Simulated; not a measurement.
Li: stiffness from a series of strains

```yaml
crystal:
  lattice:
    - [3.11100, 0.00000, 0.00000]
    - [-1.55550, 2.69421, 0.00000]
    - [0.00000, 0.00000, 5.09300]
  atoms:
    - { symbol: Li, position: [0.33333, 0.66667, 0.25000] }
    - { symbol: Li, position: [0.66667, 0.33333, 0.75000] }
```

Atoms are numbered in the order listed.

The cell is a measured one (Crystallography Open Database entry 9011003); the temperature and pressure of the measurement aren't taken into account, and nothing was relaxed.

Computed with DFT, PBE, all-electron LAPW, scalar-relativistic.

Sampling and basis: a Γ-centred 15×15×8 k mesh, Fermi–Dirac smearing of 0.08 eV, basis error target 0.5 meV/atom, no spin polarisation.

The strain is applied along the Cartesian axes of the cell as listed (γ is the engineering shear, twice εxy = εyz = εzx). Fractional coordinates are held (clamped ions).

σ is the change of stress from the unstrained cell, whose pressure is -0.67 GPa (positive in compression); in σ tension is positive, so slopes are stress–strain coefficients at that pressure. In a metal the k mesh adds noise.

Only quantities that a quadratic follows smoothly over the whole series are listed; rougher ones are left out.

```
      γ  σxy (GPa)  σyz (GPa)
-0.0300      -0.19      -0.16
-0.0200      -0.12      -0.11
-0.0100      -0.06      -0.06
 0.0000       0.00       0.00
 0.0100       0.06       0.05
 0.0300       0.17       0.16
```

(1) Fit the series and read off the stiffness at zero strain.

(2) One run, at γ = 0.0200, is withheld. Predict its row.

Results:

(1) Least-squares fits y = p0 + p1 x + p2 x² to the rows give σxy (GPa): p1 = 5.97, p2 = -12; σyz (GPa): p1 = 5.36, p2 = 3.6.

(2) The fits give 0.12, 0.11; the run gave 0.11, 0.11.

Time and hardware: 7 timed runs behind this (inputs of 2 atoms) needed 3.4 to 23 s of wall time each (median 17 s), on one thread of Intel Xeon Platinum 8375C (Ice Lake), where recorded. Launch command of the longest: `dft run input.yaml --threads 1 --pin off --max-ram 3072MiB --backend cpu --events-out ev --progress --plain --runs-dir out`. Some hosts were shared, and the program was a development build.
